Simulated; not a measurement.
# GeSe (Fm-3m): settings compared

The runs below take GeSe through band structure, single point, Wannier functions, electric field gradients, with exchange-only PBE, BLYP, PBEsol+D3(BJ), PBE+D3(BJ)-ATM, revPBE0+D3(BJ).

All numbers are computed with an electronic-structure code; they aren't measurements. Logs are shortened: lines on timing, memory, paths and dates and some standing lists are left out, and cuts for length are marked.

## Step 1: Starting point

Symmetry: Fm-3m, No. 225, cubic system. Conventional cell: a = 5.617 Å, b = 5.617 Å, c = 5.617 Å, α = 90.00°, β = 90.00°, γ = 90.00°. Se (site symmetry m-3m) is surrounded by 6 Ge at 2.81 Å. Ge (site symmetry m-3m) is surrounded by 6 Se at 2.81 Å.

Measurements of this composition are mostly on another form, of space group No. 62.

## Step 2: Band structure, exchange-only PBE (cell strained at random at fixed volume)

The input, input.yaml:

```yaml
crystal:
  lattice:
    - [0.010716, 2.809201, 2.810939]
    - [2.835554, -0.002411, 2.824066]
    - [2.808665, 2.795438, 0.024478]
  atoms:
    - { symbol: Se, position: [0.5, 0.5, 0.5] }
    - { symbol: Ge, position: [0.0, 0.0, 0.0] }
hamiltonian:
  xc: { exchange: pbe, correlation: none }
  pseudopotentials: { kind: paw, partial_waves: polarizable }
kpoints:
  mp_grid: { grid: [6, 6, 6] }
  band_path:
    path:
      - [[0.0, -0.5, 0.0], [0.0, 0.0, 0.0], [0.5, 0.5, 0.5]]
      - [[0.5, 0.0, 0.5], [0.0, 0.0, 0.0], [-0.5, 0.0, 0.0]]
      - [[-0.5, -0.5, 0.0], [0.0, 0.0, 0.0], [0.0, 0.5, 0.5]]
      - [[0.0, 0.0, 0.5], [0.0, 0.0, 0.0]]
    npoints: 14
scf:
  occupations: { method: tetrahedron }
  n_extra_bands: 6
output:
  forces: true
  stress: true
  fatbands: true
```

Potentials or basis: built-in PAW polarizable.

Command:

```sh
dft run input.yaml --threads 1 --pin off --max-ram 2560MiB --backend cpu --events-out ev --progress --plain --runs-dir out
```

Log:

```text
Warning: output.forces, output.stress, relax.cell or npt_langevin: where a Kohn–Sham band that disperses or a degenerate level is filled in part under the method tetrahedron, the forces or the stress that this run publishes need not agree with its energy (scf.occupations.method in the input reference, under Limitations); prefer a smearing scheme for the forces or the stress
Warning: RAYON_NUM_THREADS=1 ignored (pool sized by the plan → 1); use --threads N
scf.n_extra_bands = 6 over 15 filled bands (N_el = 30.0): the run solves 21 bands
Engine: dft, aarch64-unknown-linux-gnu
Pseudopotentials: kind: paw
Pseudopotential: Se, paw, valence charge 16, recommended cutoff 420 eV (normal), Se.paw
Pseudopotential: Ge, paw, valence charge 14, recommended cutoff 420 eV (normal), Ge.paw
Functional definition: unnamed
  exchange = pbe_x
  correlation = 0
Crystal: 2 atoms, lattice volume = 44.303 Å³
Basis set: ecut = 420 eV, 883 PW (Γ), exchange–correlation on 54×54×54 points (8 copies of the dense FFT grid, shifted against one another)
Bands: 21, of which v1, the nominal top of the filled ones, is band 15 counted from 1 (14 counted from 0)
Symmetry: 2 space group operations
Space group: P-1 (ITA 2), of the structure as read, at distance tolerance 3.5e-5 Å
k-points: 112 of 216
Non-local potential: Se, projectors of the file, l = 0: 2, l = 1: 2, l = 2: 3, l = 3: 1
Non-local potential: Ge, projectors of the file, l = 0: 2, l = 1: 2, l = 2: 3, l = 3: 1
PAW form: soft (Blöchl's): semilocal exchange-correlation on the pseudo side does not see the compensation charge
PAW frozen core: Se, regenerated for the run's functional, and the local potential with it (the file was generated under x = pbe(κ = 0.804, μ = 0.2195149727645171), c = pbe(β = 0.06672455060314922))
PAW frozen core: Ge, regenerated for the run's functional, and the local potential with it (the file was generated under x = pbe(κ = 0.804, μ = 0.2195149727645171), c = pbe(β = 0.06672455060314922))
PAW one-centre angular grid: Se, 590 points (default); XC on 64 Gauss nodes
PAW one-centre angular grid: Ge, 590 points (default); XC on 64 Gauss nodes
Initial density: superposition of atomic densities (neutral atoms: chi_scale 0, normalization atom), corrected by the library's trained network
Initial wavefunctions: pseudopotential atomic-orbital guess
Functional: x = pbe(κ = 0.804, μ = 0.2195149727645171), c = none
Partial waves of Ge: polarizable
Partial waves of Se: polarizable
SCF iter   1: F=—  HF=-9676.430670 eV  |F-HF|=—  |Δ(HF+E_count)|=         —  Δρ=8.27e-3  dr2=2.87e-2  ethr=1.77e-3  ⟨swp⟩=6.1  Hψ=10882  notcnv=0
preconditioner: auto → Kerker (q_TF=auto, 2.557 Å⁻¹)  [metal: no gap  n_scr=14 (ndim 8)  ℏωp=24.9 eV  f_vac=0.009]
SCF iter   2: F=—  HF=-9676.420621 eV  |F-HF|=—  |Δ(HF+E_count)|=   1.00e-2  Δρ=4.05e-3  dr2=8.95e-3  ethr=9.56e-5  ⟨swp⟩=2.0  Hψ=4854  notcnv=0  defer=186
SCF iter   3: F=—  HF=-9676.418910 eV  |F-HF|=—  |Δ(HF+E_count)|=   1.71e-3  Δρ=1.64e-3  dr2=1.65e-3  ethr=2.98e-5  ⟨swp⟩=2.9  Hψ=4199  notcnv=0  defer=186
SCF iter   4: F=—  HF=-9676.418821 eV  |F-HF|=—  |Δ(HF+E_count)|=   8.94e-5  Δρ=6.17e-4  dr2=2.05e-4  ethr=5.52e-6  ⟨swp⟩=2.0  Hψ=3212  notcnv=0  defer=186
SCF iter   5: F=—  HF=-9676.418890 eV  |F-HF|=—  |Δ(HF+E_count)|=   6.88e-5  Δρ=2.22e-4  dr2=3.58e-5  ethr=6.82e-7  ⟨swp⟩=2.1  Hψ=4342  notcnv=0  defer=186
SCF iter   6: F=—  HF=-9676.418923 eV  |F-HF|=—  |Δ(HF+E_count)|=   3.38e-5  Δρ=8.07e-5  dr2=2.50e-6  ethr=1.19e-7  ⟨swp⟩=2.7  Hψ=4427  notcnv=0  defer=186
SCF iter   7: F=—  HF=-9676.418928 eV  |F-HF|=—  |Δ(HF+E_count)|=   4.90e-6  Δρ=2.21e-5  dr2=1.21e-7  ethr=8.35e-9  ⟨swp⟩=3.0  Hψ=4680  notcnv=0  defer=186
SCF iter   8: F=-9676.418929 eV  HF=-9676.418929 eV  |F-HF|=1.01e-8  |Δ(HF+E_count)|=   3.99e-7  Δρ=5.96e-6  dr2=1.34e-8  ethr=3.33e-10  ⟨swp⟩=6.0  Hψ=9744  notcnv=0
SCF 1 converged in 8 iterations: F = -9676.418929 eV  dr2 = 1.34e-8
NSCF: frozen V_eff on 102 k-points
SCF converged after 8 iterations
Stability not checked: this state was not tested for a lower state beside it, because cold or Methfessel-Paxton smearing, or corrected tetrahedra, fill the levels in a way that the test cannot read (fill_not_monotonic; see scf.lower_state_search)
Free energy (F): -9676.418929 eV
Harris-Foulkes:  -9676.418929 eV  (|F-HF|=1.01e-8)
Internal energy: -9676.418877 eV  (E = F + TS)
E sigma→0 (E₀):  -9676.418929 eV
Entropy (-TS):   -0.000051 eV (-0.026 meV/atom)
Fermi energy:    11.322213 eV
--- Per-component energies (eV) ---
  E_band       = -453.691342
  E_kinetic    = 229.500534
  E_local      = -4530.923089  (includes V_loc(G=0)·N_el)
  E_nonlocal   = -195.523907
  E_hartree    = 2121.302653
  E_xc         = -163.672689
  E_vxc        = -145.788811  (∫ρ·V_xc dr)
  E_paw        = -3855.566092  (= ΣΔE_a)
  E_vpaw       = -53.567306  (= ΣTr[D̂ρ^β])
  E_aug_tail   = -0.000248  (compensation charges beyond the density's cutoff)
  E_ewald      = -3282.176855
  E_core_change = 0.640816  (= ΣΔE_core)
  E_smearing   = -0.000051  (= −TS)
  E_closure    = 0.000000  (closes the sum)
  Σ components = -9676.418929   (vs F -9676.418929, Δ=0.00e0)
--- Forces (eV/Å), atoms counted from 1 ---
  atom   1  Se     0.00000000     0.00000000     0.00000000
  atom   2  Ge     0.00000000     0.00000000     0.00000000
  max |Σ_I F_I| component: 0.00e0 eV/Å
--- Stress (GPa, compression-positive) ---
       12.891351       0.165666      -0.391512
        0.165666      13.766395      -0.114068
       -0.391512      -0.114068      13.657155
  P = ⅓ Tr σ = 13.4383 GPa (134.383 kbar)
--- Band table (eV; the first three rows and the last of 112) ---
  k-point 0: bands = ["-36.4983", "-36.4975", "-36.4958", "-36.4944", "-36.4933", "-13.8305", "-13.8290", "-13.8270", "-13.8268", "-13.8257", "-3.7124", "5.5872", "8.7922", "8.8211", "8.9497", "15.1204", "15.2460", "15.2616", "17.3030", "17.4034", "17.5298"]
  k-point 1: bands = ["-36.4983", "-36.4975", "-36.4957", "-36.4943", "-36.4932", "-13.8311", "-13.8295", "-13.8266", "-13.8258", "-13.8249", "-3.4402", "4.4608", "8.8209", "8.8580", "9.6107", "13.9464", "14.0295", "14.0968", "17.6010", "18.0324", "18.1336"]
  k-point 2: bands = ["-36.4983", "-36.4976", "-36.4955", "-36.4941", "-36.4932", "-13.8326", "-13.8312", "-13.8260", "-13.8233", "-13.8225", "-2.7390", "2.6293", "8.9470", "8.9798", "10.4499", "12.3783", "12.4440", "12.4959", "18.8850", "20.0318", "20.1338"]
  k-point 111: bands = ["-36.4982", "-36.4974", "-36.4957", "-36.4943", "-36.4931", "-13.8335", "-13.8322", "-13.8255", "-13.8222", "-13.8214", "-2.2635", "1.6153", "9.1275", "9.1757", "11.3510", "11.3861", "11.8292", "11.8914", "20.9265", "22.1362", "22.6744"]
```

bands.tsv:

```text
# k_distance	band_0	band_1	band_2	band_3	band_4	band_5	band_6	band_7	band_8	band_9	band_10	band_11	band_12	band_13	band_14	band_15	band_16	band_17	band_18	band_19	band_20
# fermi_ev = 11.322213
# lock_threshold_ev = 1e-12
[... 118 lines left out ...]
7.091656	-47.820469	-47.819722	-47.818004	-47.816613	-47.815488	-25.152805	-25.151244	-25.149110	-25.148834	-25.147792	-14.983566	-5.988505	-2.524828	-2.488593	-2.215483	3.518120	3.629580	3.649827	6.121158	6.180408	6.227942
7.161390	-47.820467	-47.819719	-47.818018	-47.816626	-47.815491	-25.152741	-25.151198	-25.149167	-25.148944	-25.147898	-15.021843	-5.801428	-2.528443	-2.496212	-2.332451	3.724085	3.846124	3.860082	6.016608	6.116157	6.200886
7.231125	-47.820466	-47.819718	-47.818023	-47.816630	-47.815492	-25.152721	-25.151188	-25.149185	-25.148978	-25.147932	-15.034660	-5.734981	-2.530030	-2.501115	-2.372493	3.798210	3.923821	3.939381	5.980749	6.081180	6.207556
```

fatbands.tsv:

```text
# ik	k_distance	band	e_minus_ef	se0_l0_4S	se0_l1_4P	se0_l2_3D	ge1_l0_4S	ge1_l1_4P	ge1_l2_3D
# fermi_ev = 11.322213
# lock_threshold_ev = 1e-12
# [0, -0.5, 0] at k_distance = 0.000000
# [0, 0, 0] at k_distance = 0.963924
# [0.5, 0.5, 0.5] at k_distance = 1.928933
# [0.5, 0, 0.5] at k_distance = 1.928933
# [0, 0, 0] at k_distance = 3.049541
# [-0.5, 0, 0] at k_distance = 4.019454
# [-0.5, -0.5, 0] at k_distance = 4.019454
# [0, 0, 0] at k_distance = 5.139428
# [0, 0.5, 0.5] at k_distance = 6.254842
# [0, 0, 0.5] at k_distance = 6.254842
# [0, 0, 0] at k_distance = 7.231125
# jumps = 29 58 87
# n_points = 102
0	0.000000	0	-47.820311	0.000000	0.000000	0.999921	0.000000	0.000068	0.000000
0	0.000000	1	-47.819683	0.000000	0.000000	0.999912	0.000000	0.000077	0.000000
0	0.000000	2	-47.817848	0.000001	0.000000	0.999883	0.000000	0.000106	0.000000
0	0.000000	3	-47.816549	0.000000	0.000000	0.999961	0.000000	0.000030	0.000000
0	0.000000	4	-47.815303	0.000000	0.000000	0.999979	0.000000	0.000012	0.000000
0	0.000000	5	-25.155411	0.000000	0.000943	0.000000	0.000000	0.000000	0.999037
[... 2137 lines left out ...]
101	7.231125	19	6.081180	0.000001	0.000000	0.000004	0.000004	0.000000	0.000021
101	7.231125	20	6.207556	0.000003	0.000000	0.000004	0.000007	0.000000	0.000020
```

It took 9 s on 1 thread of Arm Neoverse V1, shared host; peak memory 0.42 GiB.

What came out:

* Free energy: -9676.4189 eV
* Pressure: 13.4 GPa
* Band gap on the k mesh: none (metal or under the smearing width)

Levels at the corners of the path, in eV from the Fermi level:
```csv
point,band 11,band 12,band 13,band 14,band 15,band 16,band 17,band 18,band 19,band 20
X,-13.59,-9.71,-2.18,-2.15,0.04,0.08,0.53,0.56,9.60,10.81
Γ,-15.03,-5.74,-2.53,-2.50,-2.37,3.80,3.92,3.94,5.98,6.08
Y,-13.59,-9.71,-2.19,-2.15,0.03,0.06,0.51,0.57,9.60,10.81
L,-13.26,-7.60,-6.42,-4.36,-4.20,3.03,5.34,5.48,6.80,10.82
Γ,-15.03,-5.74,-2.53,-2.50,-2.37,3.80,3.92,3.94,5.98,6.08
Z,-13.57,-9.68,-2.23,-2.17,-0.02,0.01,0.46,0.54,9.63,10.86
N,-13.26,-7.60,-6.42,-4.32,-4.23,3.03,5.34,5.48,6.78,10.81
Γ,-15.03,-5.74,-2.53,-2.50,-2.37,3.80,3.92,3.94,5.98,6.08
M,-13.29,-7.57,-6.41,-4.29,-4.24,3.04,5.42,5.45,6.71,10.81
R,-13.55,-9.65,-2.25,-2.22,-0.08,-0.04,0.42,0.47,9.67,10.94
Γ,-15.03,-5.74,-2.53,-2.50,-2.37,3.80,3.92,3.94,5.98,6.08
```

Caveat: the PAW data sets come from PBE, with cores solved anew for the run's functional, which leaves a small shift of forces and pressure; with tetrahedron occupations forces and stress needn't match the slope of the energy.

## Step 3: Single point, BLYP, spin-orbit coupling, no magnetisation, 23.04 Å³/atom (volume scaled by 1.04)

The input, input.yaml:

```yaml
crystal:
  lattice:
    - [0.0, 2.845411231, 2.845411231]
    - [2.845411231, 0.0, 2.845411231]
    - [2.845411231, 2.845411231, 0.0]
  atoms:
    - { symbol: Se, position: [0.5, 0.5, 0.5] }
    - { symbol: Ge, position: [0.0, 0.0, 0.0] }
hamiltonian:
  xc: blyp
  pseudopotentials: { kind: nc_fr, accuracy: standard }
magnetization:
  noncollinear: true
  spin_orbit: true
kpoints:
  mp_grid: { grid: [8, 8, 8] }
scf:
  occupations: { method: tetrahedron }
output:
  forces: true
  stress: true
  write_density: true
  write_potential: true
  elf: true
  volumetric_format: npy
```

Potentials or basis: PseudoDojo standard (PBE files).

Command:

```sh
dft run input.yaml --threads 1 --pin off --max-ram 2560MiB --backend cpu --events-out ev --progress --plain --runs-dir out
```

Log:

```text
Warning: output.forces, output.stress, relax.cell or npt_langevin: where a Kohn–Sham band that disperses or a degenerate level is filled in part under the method tetrahedron, the forces or the stress that this run publishes need not agree with its energy (scf.occupations.method in the input reference, under Limitations); prefer a smearing scheme for the forces or the stress
[... 69 lines left out ...]
  k-point 1: bands = ["-37.8994", "-37.8994", "-37.8994", "-37.8994", "-37.0074", "-37.0074", "-37.0074", "-37.0074", "-37.0068", "-37.0068", "-15.2232", "-15.2232", "-15.2229", "-15.2229", "-14.6415", "-14.6415", "-14.6409", "-14.6409", "-14.6408", "-14.6408", "-4.2442", "-4.2442", "3.7384", "3.7384", "7.8352", "7.8352", "8.1497", "8.1497", "8.4391", "8.4391", "13.1576", "13.1576", "13.4933", "13.4933", "13.5113", "13.5113", "16.6167", "16.6167"]
  k-point 2: bands = ["-37.8994", "-37.8994", "-37.8993", "-37.8993", "-37.0075", "-37.0075", "-37.0074", "-37.0074", "-37.0067", "-37.0067", "-15.2233", "-15.2233", "-15.2223", "-15.2223", "-14.6422", "-14.6422", "-14.6402", "-14.6402", "-14.6400", "-14.6400", "-3.8477", "-3.8477", "2.5158", "2.5158", "7.9361", "7.9361", "8.2153", "8.2153", "9.0565", "9.0565", "12.0164", "12.0164", "12.2952", "12.2952", "12.2959", "12.2959", "17.1193", "17.1193"]
  k-point 28: bands = ["-37.8993", "-37.8993", "-37.8993", "-37.8993", "-37.0074", "-37.0074", "-37.0073", "-37.0073", "-37.0066", "-37.0066", "-15.2228", "-15.2228", "-15.2220", "-15.2220", "-14.6432", "-14.6432", "-14.6402", "-14.6402", "-14.6377", "-14.6377", "-2.6916", "-2.6916", "1.8493", "1.8493", "5.0550", "5.0550", "5.1418", "5.1418", "9.2414", "9.2414", "11.3080", "11.3080", "15.5942", "15.5942", "15.7149", "15.7149", "17.4801", "17.4801"]
```

v_z.tsv:

```text
# z_ang	v_es[eV]	v_tot[eV]	b_x[eV]	b_y[eV]	b_z[eV]
# format = dft-planar-average/11
# xc	blyp
# density_cutoff_ev	4680.358436
# datasets	Se=:simpson_from_first_knot	Ge=:simpson_from_first_knot
# lattice	0.000000000	2.845411231	2.845411231
# lattice	2.845411231	0.000000000	2.845411231
# lattice	2.845411231	2.845411231	0.000000000
# sites	2
# site	34	2.845411231	2.845411231	2.845411231
# site	32	0.000000000	0.000000000	0.000000000
0.000000	4.072270e0	-6.645044e0	0.000000e0	0.000000e0	0.000000e0
0.089423	4.137757e0	-6.527714e0	0.000000e0	0.000000e0	0.000000e0
0.178845	4.331204e0	-6.187883e0	0.000000e0	0.000000e0	0.000000e0
0.268268	4.644929e0	-5.655293e0	0.000000e0	0.000000e0	0.000000e0
0.357691	5.053833e0	-4.973854e0	0.000000e0	0.000000e0	0.000000e0
0.447113	5.520191e0	-4.197039e0	0.000000e0	0.000000e0	0.000000e0
[... 37 lines left out ...]
3.845174	4.331204e0	-6.187883e0	0.000000e0	0.000000e0	0.000000e0
3.934597	4.137757e0	-6.527714e0	0.000000e0	0.000000e0	0.000000e0
```

It took 36 s on 1 thread of Arm Neoverse V1, shared host; peak memory 0.6 GiB.

What came out:

| Property | Result |
| --- | --- |
| Free energy | -5721.1631 eV |
| Pressure | 3.7 GPa |
| Band gap on the k mesh | 0.17 eV, direct |

Caveat: the potentials were made for another functional, which shifts forces and pressure; with tetrahedron occupations forces and stress needn't match the slope of the energy.

[end of part 1 of 3]
